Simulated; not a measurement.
# NbRu (Pm-3m) in the unnamed code: notebook

One crystal, NbRu, is run at these levels: HSE06; tasks: single point, equation of state.

All numbers are computed with the unnamed code; they aren't measurements. Logs are shortened: lines on timing, memory, paths and dates and some standing lists are left out, and cuts for length are marked.

## (1) Starting point

It takes space group Pm-3m (No. 221, cubic). The conventional cell has a = 3.184 Å, b = 3.184 Å, c = 3.184 Å, α = 90.00°, β = 90.00°, γ = 90.00°. Ru (site symmetry m-3m) is surrounded by 8 Nb at 2.76 Å. Nb (site symmetry m-3m) is surrounded by 8 Ru at 2.76 Å.

## (2) Single point, HSE06, 15.17 Å³/atom (volume scaled by 0.94)

The input, input:

```
crystal:
  lattice:
    - [3.1190021702, 0.0, 0.0]
    - [0.0, 3.1190021702, 0.0]
    - [0.0, 0.0, 3.1190021702]
  atoms:
    - { symbol: Ru, position: [0.5, 0.5, 0.5] }
    - { symbol: Nb, position: [0.0, 0.0, 0.0] }
hamiltonian:
  xc: hse06
  pseudopotentials: { kind: paw }
kpoints:
  mp_grid: { grid: [6, 6, 6] }
scf:
  occupations: { method: fermi_dirac, width: 0.05 }
output:
  forces: true
  stress: true
  eigenvalues: true
```

Potentials or basis: unnamed-code PAW.

Output:

```text
Warning: output.stress: scf.convergence.dr2_threshold = 1e-7 eV (the SCF's general default) is looser than the 2e-10 eV advised for a printed stress (1e-10 eV for each atom of the cell: 2). What an SCF threshold leaves in a stress goes as its square root, and in the free energy as the threshold itself, and one threshold admits the most on a small cell: of the crystals measured, under no hybrid functional and no lock of the moments, on runs that ended without the residual-converged pass, on stresses that held no estimate of that error, the worst erred by over 100 MPa in a component at 1e-7 eV an atom and by under 5 at 1e-10. Set scf.convergence.dr2_threshold to 2e-10 eV or tighter. The threshold is an SCF's pass mark: one that does not reach it within its budget of iterations ends unconverged, or closes short of it on a stop that the run arms, and scf.convergence.dr2_threshold's page says what that costs each kind of run
Warning: output.stress: scf.exx.energy_threshold = 1e-6 eV is looser than the 2e-8 eV advised for a stress under a hybrid functional (1e-8 eV for each atom of the cell: 2). Every SCF of the exchange loop can meet its threshold on dr2 while the loop round them stops early: no threshold on dr2 bounds what that leaves in the stress. Set scf.exx.energy_threshold to 2e-8 eV or tighter. The threshold is the loop's pass mark: a loop that does not reach it within its budget of cycles ends unconverged, and scf.exx.energy_threshold's page has the law
GPUs: using 1 of 1 available (devices: 1).
Engine: dft, x86_64-unknown-linux-gnu
Pseudopotentials: kind: paw
Pseudopotential: Ru, paw, valence charge 16, recommended cutoff 420 eV (normal), Ru.paw
Pseudopotential: Nb, paw, valence charge 13, recommended cutoff 420 eV (normal), Nb.paw
Functional definition: HSE06
  parameter a = 0.25
  parameter omega = 0.11/bohr
  exchange = pbe_x - a*pbe_x_sr(omega) + a*exact_x_sr(omega)
  correlation = pbe_c
device memory: the entry about to start is reckoned to put 0.5 GiB on a device that reports 46.4 GiB free (of which the cap on the GPU budget leaves the run 18.0 GiB)
GPU FFT provider: cuFFT
GPU libraries: cuBLAS 13.8.2, cuFFT 12.4.0, cuSOLVER 12.3.4
Crystal: 2 atoms, lattice volume = 30.342 Å³
Basis set: ecut = 420 eV, 619 PW (Γ), exchange–correlation on 48×48×48 points (8 copies of the dense FFT grid, shifted against one another)
Bands: 19, of which v1, the nominal top of the filled ones, is band 15 counted from 1 (14 counted from 0)
Symmetry: 48 space group operations
Space group: Pm-3m (ITA 221), of the structure as read, at distance tolerance 3.1e-5 Å
k-points: 20 of 216
Non-local potential: Ru, projectors of the file, l = 0: 3, l = 1: 2, l = 2: 2, l = 3: 1
Non-local potential: Nb, projectors of the file, l = 0: 3, l = 1: 2, l = 2: 2, l = 3: 1
PAW form: soft (Blöchl's): semilocal exchange-correlation on the pseudo side does not see the compensation charge
PAW frozen core: Ru, regenerated for the run's functional, and the local potential with it (the file was generated under x = pbe(κ = 0.804, μ = 0.2195149727645171), c = pbe(β = 0.06672455060314922))
PAW frozen core: Nb, regenerated for the run's functional, and the local potential with it (the file was generated under x = pbe(κ = 0.804, μ = 0.2195149727645171), c = pbe(β = 0.06672455060314922))
PAW one-centre angular grid: Ru, 590 points (default); XC on 64 Gauss nodes
PAW one-centre angular grid: Nb, 590 points (default); XC on 64 Gauss nodes
Initial density: superposition of atomic densities (neutral atoms: chi_scale 0, normalization atom), corrected by the library's trained network
Initial wavefunctions: pseudopotential atomic-orbital guess
GPU buffer pool allocated for 13824 grid points (all kernels)
GPU transforms: local potential and band sums: pruned to the plane-wave sphere, on 24×24×24
Functional: x = pbe(κ = 0.804, μ = 0.2195149727645171), c = pbe(β = 0.06672455060314922), warm-up for x = pbe(κ = 0.804, μ = 0.2195149727645171) + 0.25 (exact − pbe) at short range (hse, ω = 0.20786987370883472 Å⁻¹), c = pbe(β = 0.06672455060314922); HSE06 as pw.x's `hse` composes it (authors' and Libxc's form: `xc: wpbeh`)
SCF iter   1: F=—  HF=-10431.234591 eV  |F-HF|=—  |Δ(HF+E_count)|=         —  Δρ=6.22e-3  dr2=7.15e-3  ethr=1.77e-3  ⟨swp⟩=5.2  Hψ=1384  notcnv=0
preconditioner: auto → none  [metal: Δε(μ)=0.070 eV  Ē_g=5.330 eV  σ=0.050 eV  W_gap=0.33  n_scr=6 (ndim 8)  ℏωp=24.3 eV  f_vac=0.000  D(μ)=3.14/eV (n_scr^D=32)  sad-step TF]
SCF iter   2: F=—  HF=-10431.233800 eV  |F-HF|=—  |Δ(HF+E_count)|=   7.91e-4  Δρ=3.18e-3  dr2=1.81e-3  ethr=2.46e-5  ⟨swp⟩=3.0  Hψ=887  notcnv=0
iter 3 solved again at ethr=2.06e-8 eV; its pass at ethr=6.24e-6 eV (dr2=5.98e-6 eV) is discarded
SCF iter   3: F=—  HF=-10431.233417 eV  |F-HF|=—  |Δ(HF+E_count)|=   3.83e-4  Δρ=2.21e-4  dr2=6.67e-6  ethr=2.06e-8  ⟨swp⟩=4.0  Hψ=1825  notcnv=0
SCF iter   4: F=—  HF=-10431.233421 eV  |F-HF|=—  |Δ(HF+E_count)|=   4.12e-6  Δρ=6.68e-5  dr2=2.07e-6  ethr=2.06e-8  ⟨swp⟩=3.0  Hψ=706  notcnv=0
SCF iter   5: F=—  HF=-10431.233421 eV  |F-HF|=—  |Δ(HF+E_count)|=   1.37e-7  Δρ=2.04e-5  dr2=1.87e-7  ethr=7.15e-9  ⟨swp⟩=2.3  Hψ=695  notcnv=0
SCF iter   6: F=—  HF=-10431.233421 eV  |F-HF|=—  |Δ(HF+E_count)|=   1.85e-8  Δρ=2.15e-6  dr2=9.37e-10  ethr=6.44e-10  ⟨swp⟩=2.6  Hψ=705  notcnv=0
SCF iter   7: F=-10431.233421 eV  HF=-10431.233421 eV  |F-HF|=4.00e-11  |Δ(HF+E_count)|=  4.46e-10  Δρ=3.73e-7  dr2=5.35e-11  ethr=3.23e-12  ⟨swp⟩=4.0  Hψ=1001  notcnv=0
SCF 1 converged in 7 iterations: F = -10431.233421 eV  dr2 = 5.35e-11
[... 27 lines left out ...]
Exchange kernel: α = 0.2500, screened, ω = 0.2079 Å⁻¹, Wigner–Seitz truncation, v(0) = 1043.7668 eV·Å³, q-mesh 6×6×6, nearest image of the exchange supercell L = 18.71 Å, pair-density grid 15×15×15, without the augmentation charges, whose exchange is taken in its separable form by FFT convolution over the k-point mesh (sized by the pseudopotential files, 24×24×24 at the most), smooth part of the exact exchange by density-matrix convolution in up to 2.54 GiB of GPU memory as planned if the GPU has room (build and FFT work areas not counted)
Frozen-core exchange: fock
SCF iter   1: F=—  HF=-10435.117881 eV  |F-HF|=—  |Δ(HF+E_count)|=         —  Δρ=3.50e-4  dr2=4.82e-5  ethr=2.42e-6  ⟨swp⟩=3.2  Hψ=906  notcnv=0
preconditioner: auto → none  [metal: Δε(μ)=0.036 eV  Ē_g=6.389 eV  σ=0.050 eV  W_gap=0.17  n_scr=6 (ndim 8)  ℏωp=24.3 eV  f_vac=0.000  D(μ)=2.13/eV (n_scr^D=26)]
SCF iter   2: F=—  HF=-10435.117904 eV  |F-HF|=—  |Δ(HF+E_count)|=   2.28e-5  Δρ=6.06e-4  dr2=1.97e-4  ethr=1.56e-7  ⟨swp⟩=3.2  Hψ=864  notcnv=0
SCF iter   3: F=—  HF=-10435.117883 eV  |F-HF|=—  |Δ(HF+E_count)|=   2.05e-5  Δρ=1.46e-4  dr2=1.71e-6  ethr=1.56e-7  ⟨swp⟩=3.1  Hψ=796  notcnv=0
SCF iter   4: F=—  HF=-10435.117883 eV  |F-HF|=—  |Δ(HF+E_count)|=   9.38e-8  Δρ=1.69e-5  dr2=2.05e-7  ethr=5.10e-9  ⟨swp⟩=3.5  Hψ=817  notcnv=0
SCF iter   5: F=-10435.117883 eV  HF=-10435.117883 eV  |F-HF|=7.71e-10  |Δ(HF+E_count)|=   1.14e-7  Δρ=2.74e-6  dr2=2.58e-9  ethr=4.79e-10  ⟨swp⟩=3.5  Hψ=927  notcnv=0
SCF 3 converged in 5 iterations: F = -10435.117883 eV  dr2 = 2.58e-9
  Residual-converged pass: ⟨swp⟩=3.0  Hψ=895  notcnv=0  max |occ|·‖R‖ = 2.3e-6 eV (tolerance 2.4e-6 eV)  dr2=2.66e-9  dr2_onsite=4.83e-11  max |Δocc| = 1.8e-11
hybrid outer 2: dexx = +1.435e-5 eV, tail = 8.37e-8 eV, Δε = 9.00e-3 eV (about 2.73e-4 eV left of the loop's levels)
GPU FFT provider: cuFFT
GPU libraries: cuBLAS 13.8.2, cuFFT 12.4.0, cuSOLVER 12.3.4
GPU buffer pool allocated for 13824 grid points (all kernels)
GPU transforms: local potential and band sums: pruned to the plane-wave sphere, on 24×24×24
Exchange kernel: α = 0.2500, screened, ω = 0.2079 Å⁻¹, Wigner–Seitz truncation, v(0) = 1043.7668 eV·Å³, q-mesh 6×6×6, nearest image of the exchange supercell L = 18.71 Å, pair-density grid 15×15×15, without the augmentation charges, whose exchange is taken in its separable form by FFT convolution over the k-point mesh (sized by the pseudopotential files, 24×24×24 at the most), smooth part of the exact exchange by density-matrix convolution in up to 2.54 GiB of GPU memory as planned if the GPU has room (build and FFT work areas not counted)
Frozen-core exchange: fock
SCF iter   1: F=—  HF=-10435.117884 eV  |F-HF|=—  |Δ(HF+E_count)|=         —  Δρ=1.06e-5  dr2=2.04e-8  ethr=1.44e-9  ⟨swp⟩=3.7  Hψ=846  notcnv=0
preconditioner: auto → none  [metal: Δε(μ)=0.038 eV  Ē_g=6.388 eV  σ=0.050 eV  W_gap=0.18  n_scr=6 (ndim 8)  ℏωp=24.3 eV  f_vac=0.000  D(μ)=2.12/eV (n_scr^D=26)]
SCF iter   2: F=—  HF=-10435.117884 eV  |F-HF|=—  |Δ(HF+E_count)|=   9.17e-9  Δρ=1.04e-5  dr2=4.90e-8  ethr=5.96e-11  ⟨swp⟩=3.5  Hψ=903  notcnv=0  defer=1
SCF iter   3: F=-10435.117884 eV  HF=-10435.117884 eV  |F-HF|=4.88e-9  |Δ(HF+E_count)|=   4.56e-9  Δρ=6.35e-6  dr2=6.64e-9  ethr=5.96e-11  ⟨swp⟩=3.1  Hψ=803  notcnv=0  defer=1
SCF 4 converged in 3 iterations: F = -10435.117884 eV  dr2 = 6.64e-9
  Residual-converged pass: ⟨swp⟩=3.0  Hψ=754  notcnv=0  max |occ|·‖R‖ = 2.4e-6 eV (tolerance 2.4e-6 eV)  dr2=6.70e-9  dr2_onsite=2.69e-10  max |Δocc| = 2.2e-12
hybrid outer 3: dexx = +1.108e-8 eV, tail = 1.39e-8 eV, Δε = 2.54e-4 eV (about 1.28e-4 eV left of the loop's levels), ΔF = 1.43e-28 eV/Å (tail inf)
hybrid SCF converged: 3 outer / 16 inner (+7 warm-up), last move |dexx| = 1.11e-8 eV, tail = 1.39e-8 eV
Stability not checked: this state was not tested for a lower state beside it, because the functional holds exact exchange (a hybrid, or Hartree-Fock), whose exchange loop this test does not read (fock_operator; see scf.lower_state_search)
Free energy (F): -10435.117884 eV
Frozen-core exchange: fock
Harris-Foulkes:  -10435.117884 eV  (|F-HF|=4.88e-9)
Internal energy: -10435.100570 eV  (E = F + TS)
E sigma→0 (E₀):  -10435.109227 eV
Entropy (-TS):   -0.017314 eV (-8.657 meV/atom)
Fermi energy:    22.199443 eV
--- Per-component energies (eV) ---
  E_band       = -173.958372
  E_kinetic    = 912.294691
  E_local      = -1989.392598  (includes V_loc(G=0)·N_el)
  E_nonlocal   = 458.313877
  E_hartree    = 643.024760
  E_xc         = -294.690772
  E_vxc        = -360.943583  (∫ρ·V_xc dr)
  E_exx        = -91.164579  (= α·E_x^exact, valence–valence)
  E_paw        = -6518.936182  (= ΣΔE_a)
  E_vpaw       = -297.952880  (= ΣTr[D̂ρ^β])
  E_aug_tail   = -0.000170  (compensation charges beyond the density's cutoff)
  E_ewald      = -3553.641650
  E_core_change = -0.907948  (= ΣΔE_core)
  E_smearing   = -0.017314  (= −TS)
  E_closure    = 0.000000  (closes the sum)
  Σ components = -10435.117884   (vs F -10435.117884, Δ=0.00e0)
--- Forces (eV/Å), atoms counted from 1 ---
  atom   1  Ru     0.00000000    -0.00000000     0.00000000
  atom   2  Nb    -0.00000000     0.00000000     0.00000000
  max |Σ_I F_I| component: 1.68e-29 eV/Å
--- Stress (GPa, compression-positive) ---
        6.260007       0.000000       0.000000
        0.000000       6.260007       0.000000
        0.000000       0.000000       6.260007
  P = ⅓ Tr σ = 6.2600 GPa (62.600 kbar)
--- Band table (eV; the first three rows and the last of 20) ---
  k-point 0: bands = ["-55.7473", "-37.6004", "-24.3174", "-24.3174", "-24.3174", "-12.0007", "-12.0007", "-12.0007", "13.0389", "14.9398", "14.9398", "18.8368", "18.8368", "18.8368", "23.3693", "23.3693", "26.2576", "26.2576", "26.2576"]
  k-point 1: bands = ["-55.7444", "-37.5921", "-24.3502", "-24.3118", "-24.3118", "-12.1456", "-12.0018", "-12.0018", "13.7257", "15.3012", "15.5025", "18.7903", "18.7903", "19.0667", "22.4998", "23.6515", "24.7224", "24.7224", "25.7944"]
  k-point 2: bands = ["-55.7387", "-37.5754", "-24.4157", "-24.3008", "-24.3008", "-12.4268", "-12.0035", "-12.0035", "15.4241", "16.3247", "16.6783", "18.7835", "18.7835", "19.6163", "20.5697", "22.7309", "22.7309", "24.0096", "24.8107"]
  k-point 19: bands = ["-55.7143", "-37.4716", "-24.4420", "-24.4420", "-24.4420", "-12.4513", "-12.4513", "-12.4513", "17.4022", "17.4022", "17.4022", "18.4541", "18.4541", "18.4541", "22.1215", "22.1215", "26.2873", "26.2873", "30.3180"]
```

Wall time 15 s (1 × NVIDIA H100 80GB HBM3 with 2 threads of AMD EPYC 7R13 (Zen 3), shared host); peak memory 2.1 GiB.

Results:

| Item | Value |
| --- | --- |
| Free energy | -10435.1179 eV |
| Pressure | 6.3 GPa |
| Band gap on the k mesh | none (metal or under the smearing width) |

Caveat: the PAW data sets come from PBE, with cores solved anew for the run's functional, which leaves a small shift of forces and pressure; the thresholds are loose for stress.

## (3) Single point, HSE06, 15.49 Å³/atom (volume scaled by 0.96)

Changes to input since step 2:

```diff
@@ -2,5 +2,5 @@
   lattice:
-    - [3.1190021702, 0.0, 0.0]
-    - [0.0, 3.1190021702, 0.0]
-    - [0.0, 0.0, 3.1190021702]
+    - [3.1409676979, 0.0, 0.0]
+    - [0.0, 3.1409676979, 0.0]
+    - [0.0, 0.0, 3.1409676979]
   atoms:
```

Potentials or basis: unnamed-code PAW.

It took 18 s on 1 × NVIDIA H100 80GB HBM3 with 2 threads of AMD EPYC 7R13 (Zen 3), shared host; peak memory 2.1 GiB.

Results (log left out):

* Free energy: -10435.1311 eV
* Pressure: 0.4 GPa
* Band gap on the k mesh: none (metal or under the smearing width)

Caveat: the PAW data sets come from PBE, with cores solved anew for the run's functional, which leaves a small shift of forces and pressure; the thresholds are loose for stress.

## (4) Single point, HSE06, 15.82 Å³/atom (volume scaled by 0.98)

Changes to input since step 3:

```diff
@@ -2,5 +2,5 @@
   lattice:
-    - [3.1409676979, 0.0, 0.0]
-    - [0.0, 3.1409676979, 0.0]
-    - [0.0, 0.0, 3.1409676979]
+    - [3.1626302286, 0.0, 0.0]
+    - [0.0, 3.1626302286, 0.0]
+    - [0.0, 0.0, 3.1626302286]
   atoms:
```

Wall time 17 s (1 × NVIDIA H100 80GB HBM3 with 2 threads of AMD EPYC 7R13 (Zen 3), shared host); peak memory 2.3 GiB.

Results (log left out):

```yaml
Free_energy: -10435.1219 eV
Pressure: -4.8 GPa
Band_gap_on_the_k_mesh: none (metal or under the smearing width)
```

Caveat: the PAW data sets come from PBE, with cores solved anew for the run's functional, which leaves a small shift of forces and pressure; the thresholds are loose for stress.

## (5) Single point, HSE06, 16.14 Å³/atom

Changes to input since step 4:

```diff
@@ -2,5 +2,5 @@
   lattice:
-    - [3.1626302286, 0.0, 0.0]
-    - [0.0, 3.1626302286, 0.0]
-    - [0.0, 0.0, 3.1626302286]
+    - [3.184, 0.0, 0.0]
+    - [0.0, 3.184, 0.0]
+    - [0.0, 0.0, 3.184]
   atoms:
```

Wall time 22 s (1 × NVIDIA H100 80GB HBM3 with 2 threads of AMD EPYC 7R13 (Zen 3), shared host); peak memory 2.3 GiB.

It converged, with:

| Quantity | Value |
| --- | --- |
| Free energy | -10435.0928 eV |
| Pressure | -9.5 GPa |
| Band gap on the k mesh | none (metal or under the smearing width) |

Caveat: the PAW data sets come from PBE, with cores solved anew for the run's functional, which leaves a small shift of forces and pressure; the thresholds are loose for stress.

## (6) Single point, HSE06, 16.46 Å³/atom (volume scaled by 1.02)

Changes to input since step 5:

```diff
@@ -2,5 +2,5 @@
   lattice:
-    - [3.184, 0.0, 0.0]
-    - [0.0, 3.184, 0.0]
-    - [0.0, 0.0, 3.184]
+    - [3.2050867072, 0.0, 0.0]
+    - [0.0, 3.2050867072, 0.0]
+    - [0.0, 0.0, 3.2050867072]
   atoms:
@@ -19 +19,5 @@
   eigenvalues: true
+  write_density: true
+  write_potential: true
+  elf: true
+  volumetric_format: npy
```

Potentials or basis: unnamed-code PAW.

It took 25 s on 1 × NVIDIA H100 80GB HBM3 with 2 threads of AMD EPYC 7R13 (Zen 3), shared host; peak memory 2.2 GiB.

The run converged. Its results:

* Free energy: -10435.0457 eV
* Pressure: -13.7 GPa
* Band gap on the k mesh: none (metal or under the smearing width)

Caveat: the PAW data sets come from PBE, with cores solved anew for the run's functional, which leaves a small shift of forces and pressure; the thresholds are loose for stress.

## (7) Single point, HSE06, 16.79 Å³/atom (volume scaled by 1.04)

The input, input:

```
crystal:
  lattice:
    - [3.2258995418, 0.0, 0.0]
    - [0.0, 3.2258995418, 0.0]
    - [0.0, 0.0, 3.2258995418]
  atoms:
    - { symbol: Ru, position: [0.5, 0.5, 0.5] }
    - { symbol: Nb, position: [0.0, 0.0, 0.0] }
hamiltonian:
  xc: hse06
  pseudopotentials: { kind: paw }
kpoints:
  mp_grid: { grid: [6, 6, 6] }
scf:
  occupations: { method: fermi_dirac, width: 0.05 }
output:
  forces: true
  stress: true
  eigenvalues: true
```

Run time: 27 s. Hardware: 1 × NVIDIA H100 80GB HBM3 with 2 threads of AMD EPYC 7R13 (Zen 3), shared host; peak memory 2.2 GiB.

It converged, with:

```
Free energy            : -10434.9827 eV
Pressure               : -17.5 GPa
Band gap on the k mesh : none (metal or under the smearing width)
```

Caveat: the PAW data sets come from PBE, with cores solved anew for the run's functional, which leaves a small shift of forces and pressure; the thresholds are loose for stress.

## (8) Single point, HSE06, 17.11 Å³/atom (volume scaled by 1.06)

Changes to input since step 7:

```diff
@@ -2,5 +2,5 @@
   lattice:
-    - [3.2258995418, 0.0, 0.0]
-    - [0.0, 3.2258995418, 0.0]
-    - [0.0, 0.0, 3.2258995418]
+    - [3.2464472266, 0.0, 0.0]
+    - [0.0, 3.2464472266, 0.0]
+    - [0.0, 0.0, 3.2464472266]
   atoms:
@@ -19 +19,5 @@
   eigenvalues: true
+  write_density: true
+  write_potential: true
+  elf: true
+  volumetric_format: npy
```

Wall time 23 s (1 × NVIDIA H100 80GB HBM3 with 2 threads of AMD EPYC 7R13 (Zen 3), shared host); peak memory 2.3 GiB.

It converged, with:

```yaml
Free_energy: -10434.9054 eV
Pressure: -20.8 GPa
Band_gap_on_the_k_mesh: none (metal or under the smearing width)
```

Caveat: the PAW data sets come from PBE, with cores solved anew for the run's functional, which leaves a small shift of forces and pressure; the thresholds are loose for stress.

## (9) Equation of state, HSE06

Potentials or basis: unnamed-code PAW.

This step only gathers the single runs of the series.

Results:

```yaml
Equilibrium_volume: 15.52 Å³/atom
Bulk_modulus: 265 GPa
Pressure_derivative_of_the_bulk_modulus: 4.4
```

Energy against volume, from the lowest point:
```csv
volume (Å³/atom),energy (meV/atom)
15.171,6.61
15.494,0.00
15.817,4.58
16.139,19.16
16.462,42.69
16.785,74.19
17.108,112.85
```

Caveat: the PAW data sets were made with another functional, which shifts forces and pressure a little.
